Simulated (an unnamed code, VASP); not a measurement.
# GaSb: VASP beside the unnamed code

One calculation is typed for both programs; each brings its own data sets. How far apart do they land? The cell is taken from a series of runs on this material, whose earlier steps may have relaxed, scaled, displaced or heated it; both programs get it as it stands.

Main program and level: unnamed code; plane waves, with VASP 6.6.1 beside it; LDA.

## (1) The starting structure

Symmetry: I-4m2, No. 119, tetragonal system. The conventional cell has a = 4.335 Å, b = 4.335 Å, c = 5.807 Å, α = 90.00°, β = 90.00°, γ = 90.00°. Nearest to Ga lie 4 Sb at 2.61 Å. Sb has 4 Ga at 2.61 Å nearest. Farther neighbours are not listed.

As a file:

```cif
data_structure
_symmetry_space_group_name_H-M 'I-4m2'
_symmetry_Int_Tables_number 119
_cell_length_a 4.3354
_cell_length_b 4.3354
_cell_length_c 5.8072
_cell_angle_alpha 90.000
_cell_angle_beta 90.000
_cell_angle_gamma 90.000
_cell_volume 109.15
loop_
_atom_site_label
_atom_site_type_symbol
_atom_site_symmetry_multiplicity
_atom_site_Wyckoff_symbol
_atom_site_fract_x
_atom_site_fract_y
_atom_site_fract_z
_atom_site_occupancy
Ga1 Ga 2 d 0.50000 0.00000 0.25000 1
Sb1 Sb 2 b 0.00000 0.00000 0.50000 1
```

## (2) VASP: zone-centre phonons, LDA

Second derivatives magnify differences that forces hide, and they need a tight electronic threshold.

Lines of VASP's logs that name or quote its potential files are left out.

Input file INCAR:

```
SYSTEM = GaSb
PREC = Accurate
ENCUT = 500
EDIFF = 1E-08
NELM = 120
ISMEAR = 0
SIGMA = 0.015
LREAL = .FALSE.
ALGO = Normal
GGA = PW92
NBANDS = 15
LORBIT = 11
LWAVE = .FALSE.
LCHARG = .FALSE.
ISIF = 2
ISYM = 2
IBRION = 8
LASPH = .TRUE.
GGA_COMPAT = .FALSE.
EFERMI = MIDGAP
KPAR = 2
```

Input file POSCAR:

```
GaSb
1.0
    0.0000000000      3.0655811664      2.9035776561
    3.0655811664      0.0000000000      2.9035776561
    3.0655811664      3.0655811664      0.0000000000
Ga Sb
1 1
Direct
    0.0000079449      0.0000079449      0.0000239809
    0.7499920551      0.7499920551      0.7499760191
```

Input file KPOINTS:

```
Points of the shifted mesh
1728
Reciprocal
 0.0416666667  0.0416666667  0.0416666667 1
 0.0416666667  0.0416666667  0.1250000000 1
 0.0416666667  0.0416666667  0.2083333333 1
 0.0416666667  0.0416666667  0.2916666667 1
 0.0416666667  0.0416666667  0.3750000000 1
 0.0416666667  0.0416666667  0.4583333333 1
 0.0416666667  0.0416666667  0.5416666667 1
 0.0416666667  0.0416666667  0.6250000000 1
 0.0416666667  0.0416666667  0.7083333333 1
 0.0416666667  0.0416666667  0.7916666667 1
 0.0416666667  0.0416666667  0.8750000000 1
 0.0416666667  0.0416666667  0.9583333333 1
 0.0416666667  0.1250000000  0.0416666667 1
 0.0416666667  0.1250000000  0.1250000000 1
 0.0416666667  0.1250000000  0.2083333333 1
 0.0416666667  0.1250000000  0.2916666667 1
 0.0416666667  0.1250000000  0.3750000000 1
 0.0416666667  0.1250000000  0.4583333333 1
 0.0416666667  0.1250000000  0.5416666667 1
 0.0416666667  0.1250000000  0.6250000000 1
 0.0416666667  0.1250000000  0.7083333333 1
 0.0416666667  0.1250000000  0.7916666667 1
 0.0416666667  0.1250000000  0.8750000000 1
 0.0416666667  0.1250000000  0.9583333333 1
 0.0416666667  0.2083333333  0.0416666667 1
 0.0416666667  0.2083333333  0.1250000000 1
 0.0416666667  0.2083333333  0.2083333333 1
 0.0416666667  0.2083333333  0.2916666667 1
 0.0416666667  0.2083333333  0.3750000000 1
 0.0416666667  0.2083333333  0.4583333333 1
 0.0416666667  0.2083333333  0.5416666667 1
 0.0416666667  0.2083333333  0.6250000000 1
 0.0416666667  0.2083333333  0.7083333333 1
 0.0416666667  0.2083333333  0.7916666667 1
 0.0416666667  0.2083333333  0.8750000000 1
 0.0416666667  0.2083333333  0.9583333333 1
 0.0416666667  0.2916666667  0.0416666667 1
 0.0416666667  0.2916666667  0.1250000000 1
 0.0416666667  0.2916666667  0.2083333333 1
 0.0416666667  0.2916666667  0.2916666667 1
 0.0416666667  0.2916666667  0.3750000000 1
 0.0416666667  0.2916666667  0.4583333333 1
 0.0416666667  0.2916666667  0.5416666667 1
 0.0416666667  0.2916666667  0.6250000000 1
 0.0416666667  0.2916666667  0.7083333333 1
 0.0416666667  0.2916666667  0.7916666667 1
 0.0416666667  0.2916666667  0.8750000000 1
 0.0416666667  0.2916666667  0.9583333333 1
 0.0416666667  0.3750000000  0.0416666667 1
 0.0416666667  0.3750000000  0.1250000000 1
 0.0416666667  0.3750000000  0.2083333333 1
 0.0416666667  0.3750000000  0.2916666667 1
 0.0416666667  0.3750000000  0.3750000000 1
 0.0416666667  0.3750000000  0.4583333333 1
 0.0416666667  0.3750000000  0.5416666667 1
 0.0416666667  0.3750000000  0.6250000000 1
 0.0416666667  0.3750000000  0.7083333333 1
 0.0416666667  0.3750000000  0.7916666667 1
 0.0416666667  0.3750000000  0.8750000000 1
 0.0416666667  0.3750000000  0.9583333333 1
 0.0416666667  0.4583333333  0.0416666667 1
 0.0416666667  0.4583333333  0.1250000000 1
 0.0416666667  0.4583333333  0.2083333333 1
 0.0416666667  0.4583333333  0.2916666667 1
 0.0416666667  0.4583333333  0.3750000000 1
 0.0416666667  0.4583333333  0.4583333333 1
 0.0416666667  0.4583333333  0.5416666667 1
 0.0416666667  0.4583333333  0.6250000000 1
 0.0416666667  0.4583333333  0.7083333333 1
 0.0416666667  0.4583333333  0.7916666667 1
 0.0416666667  0.4583333333  0.8750000000 1
 0.0416666667  0.4583333333  0.9583333333 1
 0.0416666667  0.5416666667  0.0416666667 1
 0.0416666667  0.5416666667  0.1250000000 1
 0.0416666667  0.5416666667  0.2083333333 1
 0.0416666667  0.5416666667  0.2916666667 1
 0.0416666667  0.5416666667  0.3750000000 1
 0.0416666667  0.5416666667  0.4583333333 1
 0.0416666667  0.5416666667  0.5416666667 1
 0.0416666667  0.5416666667  0.6250000000 1
 0.0416666667  0.5416666667  0.7083333333 1
 0.0416666667  0.5416666667  0.7916666667 1
 0.0416666667  0.5416666667  0.8750000000 1
 0.0416666667  0.5416666667  0.9583333333 1
 0.0416666667  0.6250000000  0.0416666667 1
 0.0416666667  0.6250000000  0.1250000000 1
 0.0416666667  0.6250000000  0.2083333333 1
 0.0416666667  0.6250000000  0.2916666667 1
 0.0416666667  0.6250000000  0.3750000000 1
 0.0416666667  0.6250000000  0.4583333333 1
 0.0416666667  0.6250000000  0.5416666667 1
 0.0416666667  0.6250000000  0.6250000000 1
 0.0416666667  0.6250000000  0.7083333333 1
 0.0416666667  0.6250000000  0.7916666667 1
 0.0416666667  0.6250000000  0.8750000000 1
 0.0416666667  0.6250000000  0.9583333333 1
 0.0416666667  0.7083333333  0.0416666667 1
 0.0416666667  0.7083333333  0.1250000000 1
 0.0416666667  0.7083333333  0.2083333333 1
 0.0416666667  0.7083333333  0.2916666667 1
 0.0416666667  0.7083333333  0.3750000000 1
 0.0416666667  0.7083333333  0.4583333333 1
 0.0416666667  0.7083333333  0.5416666667 1
 0.0416666667  0.7083333333  0.6250000000 1
 0.0416666667  0.7083333333  0.7083333333 1
 0.0416666667  0.7083333333  0.7916666667 1
 0.0416666667  0.7083333333  0.8750000000 1
 0.0416666667  0.7083333333  0.9583333333 1
 0.0416666667  0.7916666667  0.0416666667 1
 0.0416666667  0.7916666667  0.1250000000 1
 0.0416666667  0.7916666667  0.2083333333 1
 0.0416666667  0.7916666667  0.2916666667 1
[... 1390 lines left out ...]
 0.8750000000  0.4583333333  0.1250000000 1
 0.8750000000  0.4583333333  0.2083333333 1
 0.8750000000  0.4583333333  0.2916666667 1
 0.8750000000  0.4583333333  0.3750000000 1
 0.8750000000  0.4583333333  0.4583333333 1
 0.8750000000  0.4583333333  0.5416666667 1
 0.8750000000  0.4583333333  0.6250000000 1
 0.8750000000  0.4583333333  0.7083333333 1
 0.8750000000  0.4583333333  0.7916666667 1
 0.8750000000  0.4583333333  0.8750000000 1
 0.8750000000  0.4583333333  0.9583333333 1
 0.8750000000  0.5416666667  0.0416666667 1
 0.8750000000  0.5416666667  0.1250000000 1
 0.8750000000  0.5416666667  0.2083333333 1
 0.8750000000  0.5416666667  0.2916666667 1
 0.8750000000  0.5416666667  0.3750000000 1
 0.8750000000  0.5416666667  0.4583333333 1
 0.8750000000  0.5416666667  0.5416666667 1
 0.8750000000  0.5416666667  0.6250000000 1
 0.8750000000  0.5416666667  0.7083333333 1
 0.8750000000  0.5416666667  0.7916666667 1
 0.8750000000  0.5416666667  0.8750000000 1
 0.8750000000  0.5416666667  0.9583333333 1
 0.8750000000  0.6250000000  0.0416666667 1
 0.8750000000  0.6250000000  0.1250000000 1
 0.8750000000  0.6250000000  0.2083333333 1
 0.8750000000  0.6250000000  0.2916666667 1
 0.8750000000  0.6250000000  0.3750000000 1
 0.8750000000  0.6250000000  0.4583333333 1
 0.8750000000  0.6250000000  0.5416666667 1
 0.8750000000  0.6250000000  0.6250000000 1
 0.8750000000  0.6250000000  0.7083333333 1
 0.8750000000  0.6250000000  0.7916666667 1
 0.8750000000  0.6250000000  0.8750000000 1
 0.8750000000  0.6250000000  0.9583333333 1
 0.8750000000  0.7083333333  0.0416666667 1
 0.8750000000  0.7083333333  0.1250000000 1
 0.8750000000  0.7083333333  0.2083333333 1
 0.8750000000  0.7083333333  0.2916666667 1
 0.8750000000  0.7083333333  0.3750000000 1
 0.8750000000  0.7083333333  0.4583333333 1
 0.8750000000  0.7083333333  0.5416666667 1
 0.8750000000  0.7083333333  0.6250000000 1
 0.8750000000  0.7083333333  0.7083333333 1
 0.8750000000  0.7083333333  0.7916666667 1
 0.8750000000  0.7083333333  0.8750000000 1
 0.8750000000  0.7083333333  0.9583333333 1
 0.8750000000  0.7916666667  0.0416666667 1
 0.8750000000  0.7916666667  0.1250000000 1
 0.8750000000  0.7916666667  0.2083333333 1
 0.8750000000  0.7916666667  0.2916666667 1
 0.8750000000  0.7916666667  0.3750000000 1
 0.8750000000  0.7916666667  0.4583333333 1
 0.8750000000  0.7916666667  0.5416666667 1
 0.8750000000  0.7916666667  0.6250000000 1
 0.8750000000  0.7916666667  0.7083333333 1
 0.8750000000  0.7916666667  0.7916666667 1
 0.8750000000  0.7916666667  0.8750000000 1
 0.8750000000  0.7916666667  0.9583333333 1
 0.8750000000  0.8750000000  0.0416666667 1
 0.8750000000  0.8750000000  0.1250000000 1
 0.8750000000  0.8750000000  0.2083333333 1
 0.8750000000  0.8750000000  0.2916666667 1
 0.8750000000  0.8750000000  0.3750000000 1
 0.8750000000  0.8750000000  0.4583333333 1
 0.8750000000  0.8750000000  0.5416666667 1
 0.8750000000  0.8750000000  0.6250000000 1
 0.8750000000  0.8750000000  0.7083333333 1
 0.8750000000  0.8750000000  0.7916666667 1
 0.8750000000  0.8750000000  0.8750000000 1
 0.8750000000  0.8750000000  0.9583333333 1
 0.8750000000  0.9583333333  0.0416666667 1
 0.8750000000  0.9583333333  0.1250000000 1
 0.8750000000  0.9583333333  0.2083333333 1
 0.8750000000  0.9583333333  0.2916666667 1
 0.8750000000  0.9583333333  0.3750000000 1
 0.8750000000  0.9583333333  0.4583333333 1
 0.8750000000  0.9583333333  0.5416666667 1
 0.8750000000  0.9583333333  0.6250000000 1
 0.8750000000  0.9583333333  0.7083333333 1
 0.8750000000  0.9583333333  0.7916666667 1
 0.8750000000  0.9583333333  0.8750000000 1
 0.8750000000  0.9583333333  0.9583333333 1
 0.9583333333  0.0416666667  0.0416666667 1
 0.9583333333  0.0416666667  0.1250000000 1
 0.9583333333  0.0416666667  0.2083333333 1
 0.9583333333  0.0416666667  0.2916666667 1
 0.9583333333  0.0416666667  0.3750000000 1
 0.9583333333  0.0416666667  0.4583333333 1
 0.9583333333  0.0416666667  0.5416666667 1
 0.9583333333  0.0416666667  0.6250000000 1
 0.9583333333  0.0416666667  0.7083333333 1
 0.9583333333  0.0416666667  0.7916666667 1
 0.9583333333  0.0416666667  0.8750000000 1
 0.9583333333  0.0416666667  0.9583333333 1
 0.9583333333  0.1250000000  0.0416666667 1
 0.9583333333  0.1250000000  0.1250000000 1
 0.9583333333  0.1250000000  0.2083333333 1
 0.9583333333  0.1250000000  0.2916666667 1
 0.9583333333  0.1250000000  0.3750000000 1
 0.9583333333  0.1250000000  0.4583333333 1
 0.9583333333  0.1250000000  0.5416666667 1
 0.9583333333  0.1250000000  0.6250000000 1
 0.9583333333  0.1250000000  0.7083333333 1
 0.9583333333  0.1250000000  0.7916666667 1
 0.9583333333  0.1250000000  0.8750000000 1
 0.9583333333  0.1250000000  0.9583333333 1
 0.9583333333  0.2083333333  0.0416666667 1
 0.9583333333  0.2083333333  0.1250000000 1
 0.9583333333  0.2083333333  0.2083333333 1
 0.9583333333  0.2083333333  0.2916666667 1
 0.9583333333  0.2083333333  0.3750000000 1
 0.9583333333  0.2083333333  0.4583333333 1
 0.9583333333  0.2083333333  0.5416666667 1
 0.9583333333  0.2083333333  0.6250000000 1
 0.9583333333  0.2083333333  0.7083333333 1
 0.9583333333  0.2083333333  0.7916666667 1
 0.9583333333  0.2083333333  0.8750000000 1
 0.9583333333  0.2083333333  0.9583333333 1
 0.9583333333  0.2916666667  0.0416666667 1
 0.9583333333  0.2916666667  0.1250000000 1
 0.9583333333  0.2916666667  0.2083333333 1
 0.9583333333  0.2916666667  0.2916666667 1
 0.9583333333  0.2916666667  0.3750000000 1
 0.9583333333  0.2916666667  0.4583333333 1
 0.9583333333  0.2916666667  0.5416666667 1
 0.9583333333  0.2916666667  0.6250000000 1
 0.9583333333  0.2916666667  0.7083333333 1
 0.9583333333  0.2916666667  0.7916666667 1
 0.9583333333  0.2916666667  0.8750000000 1
 0.9583333333  0.2916666667  0.9583333333 1
 0.9583333333  0.3750000000  0.0416666667 1
 0.9583333333  0.3750000000  0.1250000000 1
 0.9583333333  0.3750000000  0.2083333333 1
 0.9583333333  0.3750000000  0.2916666667 1
 0.9583333333  0.3750000000  0.3750000000 1
 0.9583333333  0.3750000000  0.4583333333 1
 0.9583333333  0.3750000000  0.5416666667 1
 0.9583333333  0.3750000000  0.6250000000 1
 0.9583333333  0.3750000000  0.7083333333 1
 0.9583333333  0.3750000000  0.7916666667 1
 0.9583333333  0.3750000000  0.8750000000 1
 0.9583333333  0.3750000000  0.9583333333 1
 0.9583333333  0.4583333333  0.0416666667 1
 0.9583333333  0.4583333333  0.1250000000 1
 0.9583333333  0.4583333333  0.2083333333 1
 0.9583333333  0.4583333333  0.2916666667 1
 0.9583333333  0.4583333333  0.3750000000 1
 0.9583333333  0.4583333333  0.4583333333 1
 0.9583333333  0.4583333333  0.5416666667 1
 0.9583333333  0.4583333333  0.6250000000 1
 0.9583333333  0.4583333333  0.7083333333 1
 0.9583333333  0.4583333333  0.7916666667 1
 0.9583333333  0.4583333333  0.8750000000 1
 0.9583333333  0.4583333333  0.9583333333 1
 0.9583333333  0.5416666667  0.0416666667 1
 0.9583333333  0.5416666667  0.1250000000 1
 0.9583333333  0.5416666667  0.2083333333 1
 0.9583333333  0.5416666667  0.2916666667 1
 0.9583333333  0.5416666667  0.3750000000 1
 0.9583333333  0.5416666667  0.4583333333 1
 0.9583333333  0.5416666667  0.5416666667 1
 0.9583333333  0.5416666667  0.6250000000 1
 0.9583333333  0.5416666667  0.7083333333 1
 0.9583333333  0.5416666667  0.7916666667 1
 0.9583333333  0.5416666667  0.8750000000 1
 0.9583333333  0.5416666667  0.9583333333 1
 0.9583333333  0.6250000000  0.0416666667 1
 0.9583333333  0.6250000000  0.1250000000 1
 0.9583333333  0.6250000000  0.2083333333 1
 0.9583333333  0.6250000000  0.2916666667 1
 0.9583333333  0.6250000000  0.3750000000 1
 0.9583333333  0.6250000000  0.4583333333 1
 0.9583333333  0.6250000000  0.5416666667 1
 0.9583333333  0.6250000000  0.6250000000 1
 0.9583333333  0.6250000000  0.7083333333 1
 0.9583333333  0.6250000000  0.7916666667 1
 0.9583333333  0.6250000000  0.8750000000 1
 0.9583333333  0.6250000000  0.9583333333 1
 0.9583333333  0.7083333333  0.0416666667 1
 0.9583333333  0.7083333333  0.1250000000 1
 0.9583333333  0.7083333333  0.2083333333 1
 0.9583333333  0.7083333333  0.2916666667 1
 0.9583333333  0.7083333333  0.3750000000 1
 0.9583333333  0.7083333333  0.4583333333 1
 0.9583333333  0.7083333333  0.5416666667 1
 0.9583333333  0.7083333333  0.6250000000 1
 0.9583333333  0.7083333333  0.7083333333 1
 0.9583333333  0.7083333333  0.7916666667 1
 0.9583333333  0.7083333333  0.8750000000 1
 0.9583333333  0.7083333333  0.9583333333 1
 0.9583333333  0.7916666667  0.0416666667 1
 0.9583333333  0.7916666667  0.1250000000 1
 0.9583333333  0.7916666667  0.2083333333 1
 0.9583333333  0.7916666667  0.2916666667 1
 0.9583333333  0.7916666667  0.3750000000 1
 0.9583333333  0.7916666667  0.4583333333 1
 0.9583333333  0.7916666667  0.5416666667 1
 0.9583333333  0.7916666667  0.6250000000 1
 0.9583333333  0.7916666667  0.7083333333 1
 0.9583333333  0.7916666667  0.7916666667 1
 0.9583333333  0.7916666667  0.8750000000 1
 0.9583333333  0.7916666667  0.9583333333 1
 0.9583333333  0.8750000000  0.0416666667 1
 0.9583333333  0.8750000000  0.1250000000 1
 0.9583333333  0.8750000000  0.2083333333 1
 0.9583333333  0.8750000000  0.2916666667 1
 0.9583333333  0.8750000000  0.3750000000 1
 0.9583333333  0.8750000000  0.4583333333 1
 0.9583333333  0.8750000000  0.5416666667 1
 0.9583333333  0.8750000000  0.6250000000 1
 0.9583333333  0.8750000000  0.7083333333 1
 0.9583333333  0.8750000000  0.7916666667 1
 0.9583333333  0.8750000000  0.8750000000 1
 0.9583333333  0.8750000000  0.9583333333 1
 0.9583333333  0.9583333333  0.0416666667 1
 0.9583333333  0.9583333333  0.1250000000 1
 0.9583333333  0.9583333333  0.2083333333 1
 0.9583333333  0.9583333333  0.2916666667 1
 0.9583333333  0.9583333333  0.3750000000 1
 0.9583333333  0.9583333333  0.4583333333 1
 0.9583333333  0.9583333333  0.5416666667 1
 0.9583333333  0.9583333333  0.6250000000 1
 0.9583333333  0.9583333333  0.7083333333 1
 0.9583333333  0.9583333333  0.7916666667 1
 0.9583333333  0.9583333333  0.8750000000 1
 0.9583333333  0.9583333333  0.9583333333 1
```

The projector-augmented-wave data sets are Ga_d and Sb (LDA family, release 64).

Started as:

```bash
$ mpirun -np 2 vasp_std
```

Numbers of over 12 decimals in the logs are rounded to 6 here.

The program printed:

```text
[banner, memory and clock lines left out]
running    2 mpi-ranks, on    1 nodes
[...]
|                                                                             |
|               ----> ADVICE to this user running VASP <----                  |
|                                                                             |
|     You enforced a specific xc type in the INCAR file but a different       |
|     [... a line on the potential file left out ...]
|     I HOPE YOU KNOW WHAT YOU ARE DOING!                                     |
|                                                                             |

 LDA part: xc-table for (Slater(with rela. corr.)+PW92), standard interpolation
 POSCAR, INCAR and KPOINTS ok, starting setup
[...]
entering main loop
       N       E                     dE             d eps       ncg     rms          rms(c)
DAV:   1     0.811102608801E+02    0.81110E+02   -0.85269E+03 52552   0.146E+03
DAV:   2    -0.243120231764E+01   -0.83541E+02   -0.80596E+02 60737   0.302E+02
DAV:   3    -0.866750178981E+01   -0.62363E+01   -0.62162E+01 62431   0.682E+01
DAV:   4    -0.877947514680E+01   -0.11197E+00   -0.11195E+00 64086   0.103E+01
[...]
DAV:  11    -0.864995228483E+01   -0.21648E-05   -0.43677E-06 60296   0.195E-02    0.540E-03
DAV:  12    -0.864995224836E+01    0.36472E-07   -0.22502E-07 65371   0.350E-03    0.131E-03
DAV:  13    -0.864995225694E+01   -0.85779E-08   -0.21885E-08 63649   0.144E-03
   1 F= -.86499523E+01 E0= -.86499523E+01  d E =-.150277E-47
 Linear response reoptimize wavefunctions to high precision
DAV:   1    -0.864995225702E+01   -0.80945E-10   -0.77999E-10 53024   0.347E-04
 Linear response DOF=           4
[...]
RMM:  17    -0.166704623144E+00   -0.16963E-07   -0.18128E-10107248   0.212E-05    0.567E-07
RMM:  18    -0.166704621558E+00    0.15855E-08   -0.65113E-10 90362   0.166E-05    0.255E-07
 first order change of Fermi-energy  -0.25899E+00
 force on displaced ion       1 direction 3 :   0.001   0.001  -8.517
 Linear response progress:
  Degree of freedom:   3/  4
       N       E                     dE             d eps       ncg     rms          rms(c)
RMM:   1    -0.296010552199E-01   -0.29601E-01   -0.80679E-04104016   0.144E+00
RMM:   2    -0.265222436065E-01    0.30788E-02   -0.38299E-03 94941   0.419E-01    0.699E-02
RMM:   3    -0.264732155157E-01    0.49028E-04   -0.22873E-04105528   0.111E-01    0.371E-02
RMM:   4    -0.265016631789E-01   -0.28448E-04   -0.45810E-05105880   0.469E-02    0.470E-03
[...]
RMM:   9    -0.264981856085E-01    0.31549E-07   -0.27675E-09109303   0.212E-04    0.208E-05
RMM:  10    -0.264981613356E-01    0.24273E-07    0.13328E-09103801   0.832E-05    0.891E-06
RMM:  11    -0.264981519089E-01    0.94266E-08   -0.36273E-10108336   0.300E-05    0.430E-06
 first order change of Fermi-energy   0.15047E+01
 force on displaced ion       2 direction 1 :  -8.760  -0.002   0.001
 Linear response progress:
  Degree of freedom:   4/  4
       N       E                     dE             d eps       ncg     rms          rms(c)
RMM:   1    -0.290360619436E-01   -0.29036E-01    0.18601E-03105590   0.142E+00
RMM:   2    -0.265648306753E-01    0.24712E-02   -0.38456E-03 95104   0.399E-01    0.667E-02
RMM:   3    -0.264726903598E-01    0.92140E-04   -0.24101E-04105377   0.109E-01    0.355E-02
RMM:   4    -0.264823580464E-01   -0.96677E-05   -0.46616E-05105407   0.462E-02    0.474E-03
[...]
RMM:   8    -0.264794165182E-01    0.76178E-06   -0.11908E-08105442   0.581E-04    0.765E-05
RMM:   9    -0.264793220319E-01    0.94486E-07   -0.22566E-09106371   0.210E-04    0.157E-05
RMM:  10    -0.264793268711E-01   -0.48392E-08    0.10548E-10101793   0.850E-05    0.305E-06
 first order change of Fermi-energy   0.25900E+00
 force on displaced ion       2 direction 3 :   0.001   0.001  -8.518
 Linear response finished
```

[end of part 1 of 2]

[Lines on the potential files, build, host, timing and source positions are cut from VASP's logs without a mark.]

[Logs are printed without paths, hosts, clocks, repeated set-up lines and the standing remarks that a program may print on its own settings, such as how far it seeks lower states.]

[Hosts, paths, dates, database ids (printed as entryN), source tags and the programs' standing remarks are cut or masked in the printed files.]

[VASP runs that did not converge can be left out without a line of their own.]
